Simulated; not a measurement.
## NaCuO2 (C2/m): does the start matter?

Computed with an electronic-structure code (plane waves, PAW): PBE+U, U_eff = 5.0 eV (Dudarev form) on Cu d, fully localised double counting, scalar-relativistic datasets, 420 eV, PAW set soft_2, 8×8×4 mesh, Gaussian smearing of 0.05 eV.

```
Na Cu O
1.0
     3.17703   -1.37400    0.00000
     3.17703    1.37400    0.00000
    -3.12159    0.00000    5.24583
Na Cu O
1 1 2
Direct
  0.50000 0.50000 0.50000
  0.00000 0.00000 0.00000
  0.65500 0.65500 0.23000
  0.34500 0.34500 0.77000
```

The structure is that of a cell as deposited in COD, unrelaxed.

Cell and atoms stay fixed, and the cell was started in 11 ways, without spin–orbit coupling. The starts were built for 8 d electrons on Cu, a formal count that the converged states needn't keep. Starting moments of the plain starts: Cu2 2.00 μB (atoms counted from 1).

Energies count from the lowest free state found; constrained states (a lock kept on the moments, or spin off) can lie above or below free ones. A natural orbital (eigenvector of a shell's occupation matrix) is counted as filled above 0.75 (0.9 in a metal) and as partly filled from 0.35 up to that; ↑ and ↓ are the spin channels.

| state | reached from | ΔE (meV/atom) | gap (eV) | P (GPa) | cell spin moment (μB) | site spin moments (μB) | shell filling | Hubbard energy (eV/cell) | flags |
| --- | --- | --- | --- | --- | --- | --- | --- | --- | --- |
| 1 | from atoms, default search; from atoms, symmetry kept, no search; random orbitals: single harmonics, high spin (draw 6); 8 more | 0.0 | 0.74 | 4.2 | 0.00 | under 0.05 | Cu 4↑(+1 partly) 4↓(+1 partly), 9.25 e | 1.27 | starting moments lost |

The lowest free state (state 1) has a gap of 0.74 eV. Its natural occupations are Cu2 spin up: 0.66 0.98 1.00 1.00 1.00; Cu2 spin down: 0.66 0.98 1.00 1.00 1.00. Since all bands are wholly filled or empty, the fractional occupations (0.66) come from mixing of the shell with the neighbours' orbitals (covalency), not from partly filled bands.

All 11 free starts end within 3 meV/atom of the lowest, so here the result hardly hangs on the start.

No free run keeps a moment, although the starts had them: at this level and in this cell the compound is non-magnetic, with 9.25 electrons in the corrected shell shared equally between the spins.

In the lowest free state the fixed cell carries a pressure of 4.2 GPa (the cell is smaller than this level of theory would relax to) and forces up to 0.15 eV/Å; relaxing would change energies and could change the order of close states.

The lowest state found needn't be the ground state of this level of theory. U wasn't fitted or computed for this material, so the results show what this U gives and needn't match the real solid. Gaps are Kohn–Sham gaps over the k-mesh alone and may be smaller between its points.

Cost: 11 timed runs behind this (inputs of 4 atoms) took 6.4 to 22 s of wall time each (median 8.8 s), on 2 threads of Intel Xeon 6975P-C (Granite Rapids). Launch command: `dft run input.yaml --threads 2 --pin off --max-ram 3072MiB --backend cpu --events-out ev --progress --plain --runs-dir out`. The hosts were shared, so the times are rough. The program was a development build.
